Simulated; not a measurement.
## Debugging a calculation of TaAs$_{2}$

The input below was meant for crystalline TaAs$_{2}$, with PBE, plane waves and PAW.

```yaml
crystal:
  lattice:
    - [4.683749572, -1.7099525662, 0.0]
    - [4.683749572, 1.7099525662, 0.0]
    - [-3.8745662758, 0.0, 6.7702717248]
  atoms:
    - { symbol: Ta, position: [0.84251006, 0.84251006, 0.80383671] }
    - { symbol: Ta, position: [0.5943456, 0.5943456, 0.89408287] }
    - { symbol: As, position: [0.13975319, 0.13975319, 0.52783753] }
    - { symbol: As, position: [0.86024681, 0.86024681, 0.47216247] }
    - { symbol: As, position: [0.15748994, 0.15748994, 0.19616329] }
    - { symbol: As, position: [0.4056544, 0.4056544, 0.10591713] }
basis:
  ecutwfc: 420
kpoints:
  mp_grid: { grid: [12, 12, 6] }
hamiltonian:
  xc: pbe
scf:
  occupations: { method: gaussian, width: 0.1 }
  max_iter: 67
output:
  forces: true
  stress: true
  eigenvalues: true
```

Command:

```bash
dft run input.yaml --threads 1 --pin off --max-ram 2560MiB --backend cpu --events-out ev --progress --plain --runs-dir out
```

Output, shortened (HF is the Harris–Foulkes energy, dr2 the density residual in eV):

```text
Pseudopotential: Ta, paw, valence charge 13, recommended cutoff 420 eV (normal)
Pseudopotential: As, paw, valence charge 15, recommended cutoff 420 eV (normal)
Crystal: 6 atoms, lattice volume = 108.446 Å³
Basis set: ecut = 420 eV, 2141 PW (Γ), exchange–correlation on 72×72×108 points (8 copies of the dense FFT grid, shifted against one another)
Bands: 52, of which v1, the nominal top of the filled ones, is band 43 counted from 1 (42 counted from 0)
Symmetry: 2 space group operations
Space group: Cm (ITA 8), of the structure as read, at distance tolerance 4.8e-5 Å
k-points: 242 of 864 (time reversal used)
Initial density: superposition of atomic densities, corrected by the library's trained network
SCF iter   1: HF=-39287.001692 eV  Δρ=5.30e-3  dr2=6.00e-2
SCF iter   2: HF=-39286.998198 eV  Δρ=3.16e-3  dr2=2.40e-2
SCF iter   3: HF=-39286.996735 eV  Δρ=5.77e-4  dr2=1.12e-3
SCF iter   4: HF=-39286.996194 eV  Δρ=3.60e-4  dr2=3.28e-4
SCF iter   5: HF=-39286.996164 eV  Δρ=8.23e-5  dr2=1.48e-5
SCF iter   6: HF=-39286.996236 eV  Δρ=2.56e-5  dr2=1.49e-6
SCF iter   7: F=-39286.996236 eV  HF=-39286.996236 eV  Δρ=6.71e-6  dr2=8.57e-8
SCF 1 converged in 7 iterations: F = -39286.996236 eV  dr2 = 8.57e-8
SCF converged after 7 iterations
Free energy (F): -39286.996236 eV
E sigma→0 (E₀):  -39286.985165 eV
Entropy (-TS):   -0.022141 eV (-3.690 meV/atom)
Fermi energy:    15.355301 eV
--- Forces (eV/Å), atoms counted from 1 ---
  atom   1  Ta    -0.35775670     0.00000000    -0.88261169
  atom   2  Ta     0.97325972     0.00000000    -0.12300441
  atom   3  As    -1.13427916    -0.00000000     1.07919350
  atom   4  As     0.84957232    -0.00000000     1.32997195
  atom   5  As     0.61773190     0.00000000    -0.54579686
  atom   6  As    -0.94855634     0.00000000    -0.85791648
--- Stress (GPa, compression-positive) ---
       21.215308      -0.000000       1.077788
       -0.000000       7.385757      -0.000000
        1.077789      -0.000000       2.369056
  P = ⅓ Tr σ = 10.3234 GPa (103.234 kbar)
```

Task: Which fault does the input hold?
A. A Hubbard U on a species that isn't in the cell
B. A cutoff far under the potentials' need
C. A Hubbard U on a shell that the atom lacks
D. A functional's name that the program doesn't know
E. Two atoms' positions swapped

Result: E. Two unlike atoms sit on each other's sites. The cure is the atoms on their own sites.

Fix (which also takes the iteration limit of the reference run):

```diff
 crystal:
   atoms:
-    - { symbol: Ta, position: [0.5943456, 0.5943456, 0.89408287] }
+    - { symbol: Ta, position: [0.15748994, 0.15748994, 0.19616329] }
-    - { symbol: As, position: [0.15748994, 0.15748994, 0.19616329] }
+    - { symbol: As, position: [0.5943456, 0.5943456, 0.89408287] }
 scf:
-  max_iter: 67
```

The mended run converges, with a pressure of 2.12 GPa, a largest force of 0.204 eV/Å, no gap. The faulty run's energy lay 813 meV per atom higher.

The mended run took 82 s on 1 thread of Intel(R) Xeon(R) Processor @ 2.70GHz, with other jobs on the host, peak memory 1.1 GiB.